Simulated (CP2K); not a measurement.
# LaMg (Pm-3m) in CP2K: further runs

Aim: see how the results for LaMg move with the level of theory and the settings. Levels: RPBE, TASK. Tasks: atomic charges.

Program: CP2K 2026.2. These are calculated values, not measurements. Logs are shortened: lines on timing, memory, paths and dates and some standing lists are left out, and cuts for length are marked.

### Step 1. The structure

The structure is cubic, space group Pm-3m (No. 221). The conventional cell has a = 3.965 Å, b = 3.965 Å, c = 3.965 Å, α = 90.00°, β = 90.00°, γ = 90.00°. La (site symmetry m-3m) has 8 Mg at 3.43 Å as nearest neighbours. Mg (site symmetry m-3m) is surrounded by 8 La at 3.43 Å.

### Step 2. Atomic charges, RPBE

File lamg_charges.inp:

```
&GLOBAL
  PROJECT lamg_charges
  RUN_TYPE ENERGY_FORCE
  PRINT_LEVEL LOW
&END GLOBAL
&FORCE_EVAL
  METHOD QS
  STRESS_TENSOR ANALYTICAL
  &DFT
    BASIS_SET_FILE_NAME BASIS_MOLOPT_UCL
    BASIS_SET_FILE_NAME BASIS_MOLOPT_UZH
    POTENTIAL_FILE_NAME GTH_POTENTIALS
    &MGRID
      CUTOFF 1400
      REL_CUTOFF 60
      NGRIDS 4
    &END MGRID
    &QS
      METHOD GPW
      EPS_DEFAULT 1.0E-9
    &END QS
    &KPOINTS
      SCHEME MONKHORST-PACK 7 7 7
      GAMMA_CENTERED T
      SYMMETRY T
      SYMMETRY_BACKEND SPGLIB
    &END KPOINTS
    &SCF
      SCF_GUESS ATOMIC
      EPS_SCF 1.0E-6
      MAX_SCF 100
      ADDED_MOS 15
      CHOLESKY OFF
      EPS_EIGVAL 1.0E-7
      &DIAGONALIZATION ON
        ALGORITHM STANDARD
      &END DIAGONALIZATION
      &MIXING ON
        METHOD BROYDEN_MIXING
        ALPHA 0.4
        BETA 1.5
        NBUFFER 8
      &END MIXING
      &SMEAR ON
        METHOD FERMI_DIRAC
        ELECTRONIC_TEMPERATURE 580.23
      &END SMEAR
    &END SCF
    &XC
      &XC_FUNCTIONAL
        &GGA_X_RPBE
        &END GGA_X_RPBE
        &GGA_C_PBE
        &END GGA_C_PBE
      &END XC_FUNCTIONAL
    &END XC
    &PRINT
      &KPOINTS ON
      &END KPOINTS
      &MULLIKEN ON
      &END MULLIKEN
      &MO ON
        ENERGIES T
        OCCUPATION_NUMBERS T
        &EACH
          QS_SCF 0
        &END EACH
        ADD_LAST NUMERIC
      &END MO
      &LOWDIN ON
      &END LOWDIN
      &HIRSHFELD ON
        SHAPE_FUNCTION GAUSSIAN
      &END HIRSHFELD
      &VORONOI ON
        VORONOI_RADII VDW
      &END VORONOI
    &END PRINT
  &END DFT
  &SUBSYS
    &CELL
      ABC 3.9650000000 3.9650000000 3.9650000000
      ALPHA_BETA_GAMMA 90.0000000000 90.0000000000 90.0000000000
      PERIODIC XYZ
    &END CELL
    &COORD
      La  1.9825000000 1.9825000000 1.9825000000
      Mg  0.0000000000 0.0000000000 0.0000000000
    &END COORD
    &KIND La
      BASIS_SET TZVP-MOLOPT-SR-GTH-q11
      POTENTIAL GTH-PBE-q11
    &END KIND
    &KIND Mg
      BASIS_SET TZVP-MOLOPT-PBE-GTH-q10
      POTENTIAL GTH-PBE-q10
      POTENTIAL_FILE_NAME POTENTIAL_UZH
    &END KIND
    &PRINT
      &ATOMIC_COORDINATES ON
      &END ATOMIC_COORDINATES
      &CELL ON
      &END CELL
      &SYMMETRY ON
      &END SYMMETRY
    &END PRINT
  &END SUBSYS
  &PRINT
    &FORCES ON
    &END FORCES
    &STRESS_TENSOR ON
    &END STRESS_TENSOR
  &END PRINT
&END FORCE_EVAL
```

Potentials or basis: GTH_POTENTIALS La GTH-PBE-q11; POTENTIAL_UZH Mg GTH-PBE-q10; TZVP-MOLOPT-SR-GTH, TZVP-MOLOPT-PBE-GTH basis.

Launch:

```sh
OMP_NUM_THREADS=1 cp2k.psmp -i lamg_charges.inp -o lamg_charges.out
```

lamg_charges.out:

```text

 CP2K| version string:                                       CP2K version 2026.2
 CP2K| Input file name                                          lamg_charges.inp

 GLOBAL| Force Environment number                                              1
 GLOBAL| Basis set file name                                    BASIS_MOLOPT_UCL
 GLOBAL| Potential file name                                      GTH_POTENTIALS
 GLOBAL| MM Potential file name                                     MM_POTENTIAL
 GLOBAL| Coordinate file name                                      __STD_INPUT__
 GLOBAL| Method name                                                        CP2K
 GLOBAL| Project name                                               lamg_charges
 GLOBAL| Run type                                                   ENERGY_FORCE
 GLOBAL| FFT library                                                       FFTW3
[... 6 lines left out ...]
 GLOBAL| Total number of message passing processes                             1
 GLOBAL| Number of threads for this process                                    1
 GLOBAL| CPU model name                          AMD EPYC 9R45 96-Core Processor

 CELL| Volume [angstrom^3]:                                            62.334657
 CELL| Vector a [angstrom]:       3.965     0.000     0.000   |a| =     3.965000
 CELL| Vector b [angstrom]:       0.000     3.965     0.000   |b| =     3.965000
 CELL| Vector c [angstrom]:       0.000     0.000     3.965   |c| =     3.965000
 CELL| Angle (b,c), alpha [degree]:                                    90.000000
 CELL| Angle (a,c), beta  [degree]:                                    90.000000
 CELL| Angle (a,b), gamma [degree]:                                    90.000000
 CELL| Numerically orthorhombic:                                             YES
 CELL| Periodicity                                                           XYZ

 CELL_REF| Volume [angstrom^3]:                                        62.334657
 CELL_REF| Vector a [angstrom     3.965     0.000     0.000   |a| =     3.965000
 CELL_REF| Vector b [angstrom     0.000     3.965     0.000   |b| =     3.965000
 CELL_REF| Vector c [angstrom     0.000     0.000     3.965   |c| =     3.965000
 CELL_REF| Angle (b,c), alpha [degree]:                                90.000000
 CELL_REF| Angle (a,c), beta  [degree]:                                90.000000
 CELL_REF| Angle (a,b), gamma [degree]:                                90.000000
 CELL_REF| Numerically orthorhombic:                                         YES
 CELL_REF| Periodicity                                                       XYZ

[... 9 lines left out ...]

  Total number of            - Atomic kinds:                                   2
                             - Atoms:                                          2
                             - Shell sets:                                     2
                             - Shells:                                        17
                             - Primitive Cartesian functions:                 14
                             - Cartesian basis functions:                     51
                             - Spherical basis functions:                     45
[... 107 lines left out ...]
  Core density on regular grids:               20.9999999867       -0.0000000133
  Total charge density on r-space grids:        0.0000000009
  Total charge density g-space grids:           0.0000000009

  Overlap energy of the core charge distribution:               0.00000000000000
  Self energy of the core charge distribution:               -210.20155473510576
  Core Hamiltonian energy:                                     55.81123321629866
  Hartree energy:                                              72.34308876078211
  Exchange-correlation energy:                                -13.02470735937152
  Electronic entropic energy:                                  -0.00093006886762
  Fermi energy:                                                 0.26418147951220

  Total energy:                                               -95.07287018610792
  Total energy (extrapolated to T->0):                        -95.07240515167410

 MO| EIGENVALUES AND OCCUPATION NUMBERS FOR K POINT 1
 MO|
 MO|  Index      Eigenvalue [a.u.]        Eigenvalue [eV]             Occupation
 MO|      1              -2.514538             -68.424071               2.000000
 MO|      2              -1.292146             -35.161081               2.000000
 MO|      3              -1.292146             -35.161072               2.000000
 MO|      4              -1.292146             -35.161072               2.000000
 MO|      5              -0.983349             -26.758291               2.000000
 MO|      6              -0.361583              -9.839171               2.000000
[... 434 lines left out ...]
 MO|     25               0.691058              18.804655               0.000000
 MO|     26               0.751815              20.457924               0.000000
 MO| Sum:                                                              20.608339
 MO| E(Fermi):            0.264181 a.u.          7.188744 eV

 [... the levels of further k-points ...]

 !-----------------------------------------------------------------------------!
                     Mulliken Population Analysis

 #  Atom  Element  Kind  Atomic population                           Net charge
       1     La       1         11.574710                             -0.574710
       2     Mg       2          9.425290                              0.574710
 # Total charge                             21.000000                  0.000000

 !-----------------------------------------------------------------------------!

 !-----------------------------------------------------------------------------!
                           Hirshfeld Charges

  #Atom  Element  Kind  Ref Charge     Population                    Net charge
      1       La     1      11.000         10.780                         0.220
      2       Mg     2      10.000         10.220                        -0.220

  Total Charge                                                           -0.000
 !-----------------------------------------------------------------------------!

 VORONOI| Collecting electron density from MPI ranks and sending to library...
 VORONOI| Voronoi integration finished.

 LOWDIN POPULATION ANALYSIS

 #  Atom  Element  Kind  Atomic population                           Net charge
       1     La       1         11.899016                             -0.899016
       2     Mg       2          9.100984                              0.899016
 # Total charge                             21.000000                  0.000000

 ENERGY| Total FORCE_EVAL ( QS ) energy [hartree]            -95.072869243468688

 FORCES| Atomic forces [hartree/bohr]
 FORCES|   Atom     x               y               z               |f|
 FORCES|      1  3.31400771E-09  3.30536877E-09  3.30854861E-09   5.73189355E-09
 FORCES|      2  9.96005400E-08  9.96081814E-08  9.96065064E-08   1.72521052E-07
 FORCES| Sum     1.02914548E-07  1.02913550E-07  1.02915055E-07
 FORCES| Total atomic force                                       1.78252942E-07

 STRESS| Analytical stress tensor [bar]
 STRESS|                        x                   y                   z
 STRESS|      x        2.37976665911E+04   1.86803237838E-02   1.85832017877E-02
 STRESS|      y        1.86803237838E-02   2.37978695997E+04   1.87822967727E-02
 STRESS|      z        1.85832017877E-02   1.87822967727E-02   2.37972935766E+04
 STRESS| 1/3 Trace                                             2.37976099225E+04
 STRESS| Determinant                                           1.34772108993E+13

 STRESS| Eigenvectors and eigenvalues of the analytical stress tensor [bar]
 STRESS|                        1                   2                   3
 STRESS| Eigenvalues   2.37972921015E+04   2.37976656410E+04   2.37978720250E+04
 STRESS|      x          -0.047999545122      0.994445658962      0.093668965185
 STRESS|      y          -0.030917862274     -0.095211329395      0.994976828146
 STRESS|      z           0.998368734216      0.044862390993      0.035316234424
```

Wall time 40 s (1 thread of AMD EPYC 9R45 (Zen 5), shared host); peak memory 0.71 GiB.

Results:

```yaml
Free_energy: -2587.0643 eV
Pressure: 2.4 GPa
Band_gap_on_the_k_mesh: none (metal or under the smearing width)
Mulliken_charges: La -0.57; Mg +0.57 e
Hirshfeld_charges: La +0.22; Mg -0.22 e
Voronoi_charges: La -0.34; Mg +0.34 e
```

Levels at points of the mesh, in eV from the Fermi level:
```tsv
k point	band 7	band 8	band 9	band 10	band 11	band 12	band 13	band 14	band 15	band 16
(0.00, 0.00, 0.00)	-16.70	-16.70	-4.82	-0.54	-0.54	3.69	3.69	3.69	3.72	3.72
```

Caveat: Hirshfeld charges from Gaussian shapes aren't those from atomic densities; Mulliken charges move with the basis; the potentials were made for another functional, which shifts forces and pressure; the basis of atomic orbitals isn't converged, which shifts pressures, moduli and gaps. Spin-orbit coupling is left out, which matters for the levels of La.

### Step 3. Atomic charges, TASK

Edit lamg_charges.inp of step 2 so:

```diff
@@ -50,6 +50,6 @@
       &XC_FUNCTIONAL
-        &GGA_X_RPBE
-        &END GGA_X_RPBE
-        &GGA_C_PBE
-        &END GGA_C_PBE
+        &MGGA_X_TASK
+        &END MGGA_X_TASK
+        &LDA_C_PW
+        &END LDA_C_PW
       &END XC_FUNCTIONAL
```

Potentials or basis: GTH_POTENTIALS La GTH-PBE-q11; POTENTIAL_UZH Mg GTH-PBE-q10; TZVP-MOLOPT-SR-GTH, TZVP-MOLOPT-PBE-GTH basis.

Launch:

```sh
OMP_NUM_THREADS=1 cp2k.psmp -i lamg_charges.inp -o lamg_charges.out
```

It took 1.9 min on 1 thread of AMD EPYC 9R45 (Zen 5), shared host; peak memory 0.73 GiB.

The run converged. Its results:

```
Free energy            : -2588.5586 eV
Pressure               : 5.6 GPa
Band gap on the k mesh : none (metal or under the smearing width)
Mulliken charges       : La -0.34; Mg +0.34 e
Hirshfeld charges      : La +0.22; Mg -0.22 e
Voronoi charges        : La -0.35; Mg +0.35 e
```

Levels at points of the mesh, in eV from the Fermi level:
| k point | band 9 | band 10 | band 11 | band 12 | band 13 | band 14 |
| --- | --- | --- | --- | --- | --- | --- |
| (0.00, 0.00, 0.00) | -5.54 | -0.55 | -0.55 | 4.19 | 4.19 | 4.19 |

Caveat: Hirshfeld charges from Gaussian shapes aren't those from atomic densities; Mulliken charges move with the basis; the potentials were made for another functional, which shifts forces and pressure; the basis of atomic orbitals isn't converged, which shifts pressures, moduli and gaps.
